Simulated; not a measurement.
**Notes on CaTiO₃**

```
Ca Ti O
1.0
     5.27954    0.00000    0.00000
     2.63977   -2.67163   -3.76100
     2.63977    2.67163   -3.76100
Ca Ti O
2 2 6
Direct
  0.00000 0.50000 0.50000
  0.50000 0.00000 0.00000
  0.25000 0.75000 0.75000
  0.75000 0.25000 0.25000
  0.00000 0.00000 0.00000
  0.50000 0.50000 0.50000
  0.00000 0.00000 0.50000
  0.50000 0.50000 0.00000
  0.00000 0.50000 0.00000
  0.50000 0.00000 0.50000
```

Level: r2SCAN, no spin polarisation; 500 eV; 6×6×6 Γ-centred mesh; fermi-dirac occupations (width 0.1 eV); the program, fixed geometry.

(1) Are the atoms at rest?

(2) What is the formation energy?

(3) What is the character of the valence top and the conduction bottom?

(4) Is the cell too large or too small?

(5) Which element gives electrons and which takes them?

(6) What do density and ELF say about some of the short contacts?

(7) Metal or insulator? Give the gap.

Origin: a database entry at a rescaled volume. Caveats: atoms or cell far from equilibrium.

## Answers

(1) The forces vanish by the symmetry of the sites.

(2) -3.34 eV an atom against the elements' usual phases (free molecules for gases, crystals otherwise, with no correction for O₂ or N₂), so it is bound against them; other compounds may still compete. Relaxing would lower it.

(3) Within 0.7 eV of the edges, the states project mainly on O p (97 %) below the gap and on Ti d (91 %) above it.

(4) The pressure is 17.1 GPa (compression positive), so with the atoms held at these fractions the cell would first expand. The principal stresses 15.8, 16.7, 18.6 GPa differ, so its shape would change too.

(5) Bader charges in e: Ca +1.63, Ti +2.35, O -1.33. In the mean Ti gives up most and O takes most.

(6) Ti–O at 1.88 Å: least valence density 0.85 e/Å³ and ELF 0.21 there. Ca–O at 2.64 Å: least valence density 0.14 e/Å³ and ELF 0.05 there, a closed-shell (ionic or weak) contact. These are pseudo-fields; inside the PAW spheres they differ from the all-electron ones.

(7) The gap is 2.44 eV, direct at the points sampled.

Run time: the run behind this (10 atoms in its input) needed 2.5 min on one thread (processor not recorded). The program was a development build.
